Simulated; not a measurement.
A series in volume scale on InSb

Results calculated with an electronic-structure code, not measured. Periodic Kohn-Sham DFT of a crystal at fixed atoms, scaled to volume_scale times the given cell; pressure positive in compression, energy less spherical unpolarised free atoms, largest_vzz the field gradient of largest size among the nuclei.

The cell before it is scaled or strained (space group Pmmn, No. 59):
```
InSb
1.0
      5.3570     0.0000     0.0000
      0.0000     5.7120     0.0000
      0.0000     0.0000     3.0630
In Sb
2 2
Direct
  0.00000 0.00000 0.00000
  0.50000 0.50000 0.00000
  0.50000 0.00000 0.83500
  0.00000 0.50000 0.16500
```

Settings of every row: method frozen-core PAW; functional PBE; relativity scalar; k mesh 6x6x11; filling fermi-dirac; smearing width 0.08 eV; wave cutoff 420 eV; paw set soft_2.

Atom start moment: 0 on all atoms.

Limits: all rows lie far from zero pressure; field gradient without spin-orbit coupling on heavy atoms; no gap: field gradients move with the k mesh; no spin-orbit coupling on heavy atoms.

| row | volume scale | V (Å³/atom) | largest V_zz (1e21 V/m^2) | pressure (GPa) |
| --- | --- | --- | --- | --- |
| 1 | 0.94 | 22.025 | 15.314 | 26.367 |
| 2 | 0.96 | 22.494 | 15.393 | 23.241 |
| 3 | 0.98 | 22.963 | 15.461 | 20.416 |
| 4 | 0.99 | 23.197 | ? | ? |
| 5 | 1 | 23.431 | 15.519 | 17.861 |
| 6 | 1.01 | 23.666 | 15.544 | 16.676 |
| 7 | 1.02 | 23.9 | 15.567 | 15.547 |
| 8 | 1.04 | 24.369 | 15.604 | 13.45 |
| 9 | 1.06 | 24.837 | 15.633 | 11.548 |

Question: what largest V_zz and pressure should row 4 give?

Worked fit of largest V_zz. Take t = volume scale − 1. The shown rows have t = -0.06, -0.04, -0.02, 0, 0.01, 0.02, 0.04, 0.06. Least squares give largest V_zz = 15.5189 + 2.652 × t − 12.63 × t² 1e21 V/m^2; a straight line predicts inner rows, each left out in turn, worse (root mean square 0.015 against 0.00049 1e21 V/m^2). The rows lie off it by 0.000, 0.000, 0.000, 0.000, 0.000, 0.000, -0.001, 0.000. The withheld row has t = -0.01, so the fit gives 15.5189 + 2.652 × (-0.01) − 12.63 × (-0.01)² = 15.491 1e21 V/m^2.

The calculation gave 15.492 1e21 V/m^2. The fit lies 0.001 1e21 V/m^2 (0.31 % of the column's range) below it, one unit of the last digit.

Worked fit of pressure. Take u = (V_r/V)^(2/3) − 1 with V_r = 23.549 Å³ an atom, which is twice the finite (Eulerian) strain; such expansions in the strain, on which the Birch-Murnaghan equation of state is built, carry the rest volume and the bulk modulus. The shown rows have u = 0.04561, 0.03103, 0.01694, 0.00335, -0.0033, -0.00981, -0.02256, -0.03488. Least squares give pressure = 17.2591 + 178.674 × u + 442.49 × u² + 401 × u³ GPa; a parabola predicts inner rows, each left out in turn, worse (root mean square 0.0067 against 0.002 GPa). The rows lie off it by 0.000, 0.000, 0.001, -0.002, 0.002, -0.002, 0.001, 0.000. The withheld row has u = 0.01009, so the fit gives 17.2591 + 178.674 × (0.01009) + 442.49 × (0.01009)² + 401 × (0.01009)³ = 19.107 GPa.

The calculation gave 19.107 GPa. The fit meets it to the printed digit.

Timing: 9 timed runs behind this (inputs of 4 atoms) took 12 to 46 s of wall time each (median 20 s), on one thread of Arm Neoverse V1 or Intel Xeon Platinum 8488C (Sapphire Rapids). Launch command: `dft run input.yaml --threads 1 --pin off --max-ram 4096MiB --backend cpu --events-out ev --progress --plain --runs-dir out`. The hosts were shared, and the program was a development build.
